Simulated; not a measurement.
# CrCuO2 (R-3m): which electronic and magnetic state is lowest, part 2 of 2

Task: compare starts of the moments and shells of CrCuO2 (R-3m) at a fixed cell.

DFT PBE, scalar-relativistic, plane waves, PAW. The steps go on from the part before.

## (4) Small parallel starting moments

input.yaml

```yaml
crystal:
  lattice:
    - [1.4867005117, 0.8583469407, 5.7000019085]
    - [-1.4867005117, 0.8583469407, 5.7000019085]
    - [0.0, -1.7166938813, 5.7000019085]
  atoms:
    - { symbol: Cr, position: [0.5, 0.5, 0.5], spin: 0.5 }
    - { symbol: Cu, position: [0.0, 0.0, 0.0], spin: 0.5 }
    - { symbol: O, position: [0.10792, 0.10792, 0.10792] }
    - { symbol: O, position: [0.89208, 0.89208, 0.89208] }
basis:
  ecutwfc: 420
  ecutrho_ratio: 4
kpoints:
  mp_grid: { grid: [14, 14, 14] }
hamiltonian:
  xc: pbe
scf:
  occupations: { method: gaussian, width: 0.05 }
output:
  forces: true
  stress: true
  eigenvalues: true
  populations: true
magnetization:
  spin_polarized: true
```

The run is started by

```
> dft run input.yaml --threads 4 --pin off --max-ram 9216MiB --backend cpu --events-out ev --progress --plain --runs-dir out
```

The log of the run:

```text
Warning: RAYON_NUM_THREADS=4 ignored (pool sized by the plan → 4); use --threads N
basis.fft_grid_basis auto: the FFT boxes are laid along the combinations [[1, 0, -1], [0, 1, -1], [0, 0, 1]] of the cell's own vectors, 2.973, 2.973 and 5.953 Å long. The dense box has 20×20×40 points. Along the cell's own vectors, as sized, it would have 40×40×40, 4.00 times as many. Of the 12 symmetry operations that the crystal satisfies within crystal.symmetry.tolerance (time reversal apart; of a slab, those that keep its plane) the dense box along the cell's own vectors carries 12, and the one as laid loses 8 of those. basis.fft_grid_basis: typed keeps the cell's own vectors: state it where this run's energies or levels are differenced outside the engine with another run's, or held beside a run that keeps those vectors.
Engine: dft, aarch64-unknown-linux-gnu
Pseudopotentials: kind: paw
Pseudopotential: Cr, paw, valence charge 14, recommended cutoff 420 eV (normal), Cr.paw
Pseudopotential: Cu, paw, valence charge 19, recommended cutoff 420 eV (normal), Cu.paw
Pseudopotential: O, paw, valence charge 6, recommended cutoff 420 eV (normal), O.paw
Functional definition: PBE
  parameter kappa = 0.804
  parameter beta = 0.06672455060314922
  exchange = pbe_x(kappa = kappa, mu = beta*pi^2/3)
  correlation = pbe_c(beta = beta)
Crystal: 4 atoms, lattice volume = 43.643 Å³
Basis set: ecut = 420 eV, 817 PW (Γ), FFT grids on a1−a3, a2−a3, a3, exchange–correlation on 40×40×80 points (8 copies of the dense FFT grid, shifted against one another)
Bands: 28, of which v1, the nominal top of the filled ones, is band 23 counted from 1 (22 counted from 0)
Symmetry: 12 space group operations
Space group: R-3m (ITA 166), of the structure as read, at distance tolerance 3.5e-5 Å
Magnetic group: BNS 166.97 (UNI 1327), of the structure as read, at distance tolerance 3.5e-5 Å
k-points: 288 of 2744
Non-local potential: Cr, projectors of the file, l = 0: 3, l = 1: 2, l = 2: 3, l = 3: 1
Non-local potential: Cu, projectors of the file, l = 0: 3, l = 1: 2, l = 2: 3, l = 3: 1
Non-local potential: O, projectors of the file, l = 0: 2, l = 1: 2, l = 2: 1
PAW form: soft (Blöchl's): semilocal exchange-correlation on the pseudo side does not see the compensation charge
PAW one-centre angular grid: Cr, 590 points (default); XC on 64 Gauss nodes
PAW one-centre angular grid: Cu, 590 points (default); XC on 64 Gauss nodes
PAW one-centre angular grid: O, 110 points (default); XC on 64 Gauss nodes
Initial density: superposition of atomic densities (chi_scale 0.1, normalization cell, long waves kept (reshape's long-wave potential 0.32 eV rms))
Starting moments: Σ|m| = 1 μB on 2 of 4 sites
Initial wavefunctions: pseudopotential atomic-orbital guess
Functional: x = pbe(κ = 0.804, μ = 0.2195149727645171), c = pbe(β = 0.06672455060314922)
iter 1 solved again at ethr=2.58e-3 eV; its pass at ethr=3.10e-3 eV (dr2=1.16e0 eV) is discarded
SCF iter   1: F=—  HF=-11139.338285 eV  |F-HF|=—  |Δ(HF+E_count)|=         —  Δρ=1.32e-1 (↑1.12e-1 ↓1.32e-1)  dr2=1.16e0  dr2_m=5.62e0  M=3.000 μB ∫|m|=3.045 μB  β_m=0.30  ethr=2.58e-3  ⟨swp⟩=1.0  Hψ=75348  notcnv=0
Mixer restart at iter 1: flushing history
preconditioner: auto → none  [insulator: Δε(μ)=0.510 eV  Ē_g=9.478 eV  σ=0.050 eV  W_gap=1.00  n_scr=16 (ndim 8)  ℏωp=30.3 eV  f_vac=0.000  D(μ)=0.00/eV (n_scr^D=0)  ε∞_Penn≈11.2]
SCF iter   2: F=—  HF=-11138.923382 eV  |F-HF|=—  |Δ(HF+E_count)|=   4.15e-1  Δρ=1.00e-1 (↑1.00e-1 ↓8.74e-2)  dr2=6.24e-1  dr2_m=3.21e0  M=3.000 μB ∫|m|=3.067 μB  β_m=0.56  ethr=2.58e-3  ⟨swp⟩=2.4  Hψ=25311  notcnv=0  defer=5
SCF iter   3: F=—  HF=-11139.460415 eV  |F-HF|=—  |Δ(HF+E_count)|=   5.37e-1  Δρ=6.73e-2 (↑5.62e-2 ↓6.73e-2)  dr2=4.37e0  dr2_m=3.66e-1  M=3.000 μB ∫|m|=3.029 μB  β_m=0.52  ethr=1.39e-3  ⟨swp⟩=3.0  Hψ=38341  notcnv=0  defer=367
SCF iter   4: F=—  HF=-11138.537397 eV  |F-HF|=—  |Δ(HF+E_count)|=   9.23e-1  Δρ=1.12e-2 (↑1.12e-2 ↓1.03e-2)  dr2=1.76e-1  dr2_m=2.49e-3  M=3.000 μB ∫|m|=3.048 μB  β_m=0.41  ethr=1.39e-3  ⟨swp⟩=3.0  Hψ=37890  notcnv=0  defer=289
SCF iter   5: F=—  HF=-11138.505324 eV  |F-HF|=—  |Δ(HF+E_count)|=   3.21e-2  Δρ=4.52e-3 (↑4.52e-3 ↓2.51e-3)  dr2=1.51e-2  dr2_m=8.73e-4  M=3.000 μB ∫|m|=3.056 μB  β_m=0.42  ethr=3.90e-4  ⟨swp⟩=2.1  Hψ=27990  notcnv=0  defer=292
SCF iter   6: F=—  HF=-11138.502924 eV  |F-HF|=—  |Δ(HF+E_count)|=   2.40e-3  Δρ=1.45e-3 (↑8.50e-4 ↓1.45e-3)  dr2=2.43e-4  dr2_m=4.23e-4  M=3.000 μB ∫|m|=3.053 μB  β_m=0.65  ethr=3.35e-5  ⟨swp⟩=2.0  Hψ=23753  notcnv=0  defer=292
SCF iter   7: F=—  HF=-11138.503259 eV  |F-HF|=—  |Δ(HF+E_count)|=   3.36e-4  Δρ=5.87e-4 (↑3.48e-4 ↓5.87e-4)  dr2=1.13e-4  dr2_m=5.98e-5  M=3.000 μB ∫|m|=3.048 μB  β_m=0.68  ethr=5.41e-7  ⟨swp⟩=2.0  Hψ=28476  notcnv=0  defer=292
SCF iter   8: F=—  HF=-11138.503270 eV  |F-HF|=—  |Δ(HF+E_count)|=   1.03e-5  Δρ=2.95e-4 (↑2.95e-4 ↓1.29e-4)  dr2=4.77e-5  dr2_m=5.61e-6  M=3.000 μB ∫|m|=3.048 μB  β_m=0.67  ethr=2.50e-7  ⟨swp⟩=2.0  Hψ=26200  notcnv=0  defer=292
SCF iter   9: F=—  HF=-11138.502854 eV  |F-HF|=—  |Δ(HF+E_count)|=   4.16e-4  Δρ=8.71e-5 (↑8.71e-5 ↓6.60e-5)  dr2=3.53e-6  dr2_m=1.24e-6  M=3.000 μB ∫|m|=3.048 μB  β_m=0.63  ethr=1.06e-7  ⟨swp⟩=2.0  Hψ=23453  notcnv=0  defer=292
SCF iter  10: F=—  HF=-11138.502853 eV  |F-HF|=—  |Δ(HF+E_count)|=   8.79e-7  Δρ=3.21e-5 (↑1.51e-5 ↓3.21e-5)  dr2=4.00e-7  dr2_m=1.11e-7  M=3.000 μB ∫|m|=3.048 μB  β_m=0.61  ethr=7.85e-9  ⟨swp⟩=2.3  Hψ=25609  notcnv=0  defer=292
SCF iter  11: F=—  HF=-11138.502853 eV  |F-HF|=—  |Δ(HF+E_count)|=   2.04e-8  Δρ=1.42e-5 (↑1.03e-5 ↓1.42e-5)  dr2=1.73e-7  dr2_m=7.69e-9  M=3.000 μB ∫|m|=3.048 μB  β_m=0.71  ethr=8.89e-10  ⟨swp⟩=2.2  Hψ=25696  notcnv=0  defer=292
SCF iter  12: F=-11138.502853 eV  HF=-11138.502853 eV  |F-HF|=1.05e-9  |Δ(HF+E_count)|=   8.79e-9  Δρ=1.38e-6 (↑1.15e-6 ↓1.38e-6)  dr2=1.50e-9  dr2_m=2.50e-10  M=3.000 μB ∫|m|=3.048 μB  ethr=2.22e-10  ⟨swp⟩=4.6  Hψ=54322  notcnv=0
SCF 1 converged in 12 iterations: F = -11138.502853 eV  dr2 = 1.50e-9
SCF converged after 12 iterations
Magnetization: 3.0000 μB (24.0000 up, 21.0000 down)
Absolute magnetization: 3.0526 μB (∫|ρ↑−ρ↓|, with the PAW one-centre terms)
Spin contamination: 0.0203 ħ² per cell (⟨S²⟩ above its minimum at these occupations)
Per-site moments (μB) at R_I (Å): [(2.399394984746966, 0.8204702174365183), (0.010215653268557931, 0.7612409548820835), (0.007564216791793653, 0.7612409548820835), (0.007564216791793732, 0.7612409548820847)]
Free energy (F): -11138.502853 eV
Harris-Foulkes:  -11138.502853 eV  (|F-HF|=1.05e-9)
Internal energy: -11138.502853 eV  (E = F + TS)
E sigma→0 (E₀):  -11138.502853 eV
Fermi energy:    12.450594 eV
--- Per-component energies (eV) ---
  E_band       = -669.280842
  E_kinetic    = 990.597979
  E_local      = -6901.267451  (includes V_loc(G=0)·N_el)
  E_nonlocal   = 571.884031
  E_hartree    = 2958.209255
  E_xc         = -374.070967
  E_vxc        = -478.383186  (∫ρ·V_xc dr)
  E_paw        = -3178.452538  (= ΣΔE_a)
  E_vpaw       = -768.537338  (= ΣTr[D̂ρ^β])
  E_aug_tail   = 0.005541  (compensation charges beyond the density's cutoff)
  E_ewald      = -5205.408703
  E_smearing   = -0.000000  (= −TS)
  E_closure    = 0.000000  (closes the sum)
  Σ components = -11138.502853   (vs F -11138.502853, Δ=0.00e0)
--- Forces (eV/Å), atoms counted from 1 ---
  atom   1  Cr    -0.00000000     0.00000000    -0.00000000
  atom   2  Cu    -0.00000000    -0.00000000     0.00000000
  atom   3  O      0.00000000     0.00000000     0.02573843
  atom   4  O     -0.00000000    -0.00000000    -0.02573843
  max |Σ_I F_I| component: 8.86e-30 eV/Å
--- Stress (GPa, compression-positive) ---
        4.272219       0.000000       0.000000
        0.000000       4.272219      -0.000000
        0.000000      -0.000000       3.718827
  P = ⅓ Tr σ = 4.0878 GPa (40.878 kbar)
--- Band table (eV; the first three rows and the last of 576) ---
  k-point 0 ↑: bands = ["-100.1693", "-61.0788", "-57.7334", "-57.4660", "-57.4660", "-32.4304", "-32.3657", "-32.3657", "-8.4578", "-6.9514", "3.5577", "6.0231", "6.0231", "7.7826", "7.8833", "9.0069", "9.0069", "9.7132", "9.7132", "9.9653", "9.9653", "10.7273", "10.7273", "11.0769", "14.0048", "14.8116", "14.8116", "18.4330"]
  k-point 1 ↑: bands = ["-100.1692", "-61.0778", "-57.7334", "-57.4666", "-57.4662", "-32.4287", "-32.3752", "-32.3678", "-8.4065", "-6.9573", "3.6320", "5.8804", "6.0596", "7.8326", "7.9291", "8.8199", "8.8532", "9.7060", "9.7502", "9.9590", "9.9716", "10.8033", "10.8536", "11.0958", "14.0785", "14.6678", "14.7806", "18.6736"]
  k-point 2 ↑: bands = ["-100.1691", "-61.0750", "-57.7332", "-57.4683", "-57.4666", "-32.4240", "-32.4014", "-32.3736", "-8.2600", "-6.9746", "3.8446", "5.5933", "6.1619", "7.5104", "8.1516", "8.5189", "8.6624", "9.6794", "9.8379", "9.9491", "9.9940", "10.9162", "11.1166", "11.1683", "14.1634", "14.4515", "14.7029", "19.2586"]
  k-point 287 ↓: bands = ["-100.1612", "-58.1112", "-57.7198", "-57.4597", "-57.4597", "-29.4792", "-29.4792", "-29.4749", "-8.2204", "-7.1043", "5.1180", "6.0091", "6.6510", "6.6510", "8.0505", "8.3758", "8.3758", "9.7432", "9.7432", "10.7463", "10.7463", "13.7422", "13.7422", "14.5687", "15.0963", "15.9341", "15.9341", "17.5408"]
--- Löwdin populations: 4 sites ---
  site symbol       q [e]    m [muB]
     0     Cr     12.8175     2.8512
     1     Cu     18.4256     0.0543
     2      O      6.7861     0.0244
     3      O      6.7861     0.0244
  spilling = 0.004103 (of n_electrons = 45.000000)
```

Run time: 15 s. Hardware: 4 threads of Arm Neoverse V2, shared host; peak memory 0.75 GiB.

Result: volume 10.911 Å³/atom, pressure 4.09 GPa, gap on the mesh 1.09 eV, spin moments in the atoms' spheres Cr 2.40 μB.

## (5) The magnetic starts side by side

Energies have the smearing extrapolated to zero.

| start | from the base state (meV/atom) | gap (eV) | pressure (GPa) | moments in spheres (μB) |
| --- | --- | --- | --- | --- |
| ferromagnetic | 0.0 | 1.09 | 4.09 | Cr 2.40 |
| no spin polarisation | 334.9 | metal | -3.89 | none |
| ferrimagnetic in the cell, signs +- | 0.0 | 1.09 | 4.09 | Cr 2.40 |
| small parallel starting moments | 0.0 | 1.09 | 4.09 | Cr 2.40 |

## (6) Summary of results

The summary covers parts 1 to 2.

| quantity | value |
| --- | --- |
| lowest magnetic start | ferromagnetic |
| next in this table | 334.9 meV/atom higher |

What this shows: The lowest state comes from the start «ferromagnetic», matched within 0.3 meV/atom by «ferrimagnetic in the cell, signs +-», «small parallel starting moments»; the next lies 334.9 meV/atom higher and is the one without spin polarisation. No antiferromagnetic order was run. A non-hydrostatic stress of up to 0.4 GPa is left, since the cell's shape wasn't relaxed in this state. Only a few orders and starts were tried, so a lower state isn't excluded.
